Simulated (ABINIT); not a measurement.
TaRu:

```
CELL_PARAMETERS angstrom
1.65412 -2.34161 0.00000
1.65412 2.34161 0.00000
0.00000 0.00000 4.16242
ATOMIC_POSITIONS crystal
Ta 0.50000 0.50000 0.50000
Ru 0.00000 0.00000 0.00000
```

The cell comes from a database or a generator and needn't be the stable form of this composition.

Base run:

* Program: ABINIT 10.8.3 (patched build)
* Functional: PBEsol
* Potentials or basis: PseudoDojo NC SR PBEsol v0.4.1 standard
* Cutoff: 1143 eV
* k mesh: 10 × 10 × 7
* Occupations: fermi-dirac, width 0.05 eV
* Spin: no spin polarisation

Its results: band gap on the k mesh none (metal or under the smearing width); pressure -8.6 GPa.

**Question.** The run is repeated on the same cell with these changes: functional from PBEsol to PBE; potentials or basis from PseudoDojo NC SR PBEsol v0.4.1 standard to JTH PAW PBE v2.0; cutoff from 1143 eV to 517 eV. What comes out?

**Answer.** Band gap on the k mesh none (metal or under the smearing width); pressure -0.7 GPa.

Wall time of the runs with 2 atoms in the input: PBE single point, 80 s on one thread of Arm Neoverse V1; PBEsol single point, 3.3 min on one thread of Arm Neoverse V2. Launch command: `abinit run.abi > log 2>&1`. Each time covers all that its run computed. The hosts were shared with other jobs.
